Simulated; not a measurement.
## Will K and Ca mix in K?

The calculation used DFT PBEsol, scalar-relativistic, plane waves, PAW. Settings: 420 eV cutoff, 6×6×6 k-mesh, Gaussian smearing of 0.10 eV, no spin polarisation.

Starting point, cell and atoms relaxed:

```yaml
crystal:
  lattice:
    - [0.00000, 0.00000, -7.60444]
    - [-6.97471, -4.02685, 0.00000]
    - [0.00000, 8.05370, 0.00000]
  atoms:
    - { symbol: K, position: [0.75000, 0.66667, 0.66667] }
    - { symbol: K, position: [0.75000, 0.00000, 0.33333] }
    - { symbol: K, position: [0.75000, 0.33333, 0.00000] }
    - { symbol: K, position: [0.25000, 0.33333, 0.33333] }
    - { symbol: K, position: [0.25000, 0.66667, 0.00000] }
    - { symbol: K, position: [0.25000, 0.00000, 0.66667] }
```

Ca takes some of the 6 K sites (atoms counted from 1 above); cell and atoms relax within the symmetry of each ordered start. Mixing energies are taken at zero smearing, per mixed site, over the two end members in this structure (P6_3/mmc (194); 71.19 and 40.71 Å³/atom), which needn't be the usual structure of either.

The lowest cell of each fraction:

```tsv
x(Ca)	sites with Ca	ΔH (meV/site)
0.167	4	107.3
0.500	3 4 5	186.1
0.667	2 3 5 6	169.5
0.833	1 2 4 5 6	104.8
```

Q: Read these as a regular solution, ΔH = Ω x(1 − x). What Ω does each fraction give, and does one Ω describe them?

A:
```
x(Ca) x(1 − x)  Ω (meV) ideal entropy (k_B/site)
0.167    0.1389      772                     0.451
0.500    0.2500      744                     0.693
0.667    0.2222      763                     0.637
0.833    0.1389      755                     0.451
```

A least-squares fit gives Ω = 755 meV. The values lie close, so the parabola is a fair summary.

Q: What does that say about mixing at finite temperature?

A: Ω > 0 means a miscibility gap at low temperature. With ideal entropy the free energy Ωx(1 − x) + k_BT[x ln x + (1 − x) ln(1 − x)] loses its double well at T_c = Ω/2k_B = 4380 K. At 1000 K the spinodal, x(1 − x) = k_BT/2Ω, lies at x = 0.06 and 0.94. The end members differ by 17.0 % in mean lattice spacing, so strain energy is a likely large part of Ω. A T_c this high lies beyond the melting point of nearly every solid, so on this estimate the solids dissolve only a limited amount of each other. The estimate takes small ordered cells for a random alloy and leaves out vibrations, short-range order, melting and other structures, so it gives a scale, not a phase diagram.

Cost: 6 runs of about 17 core-minutes in all, on AMD EPYC 7R43 (Zen 3) (shared hosts).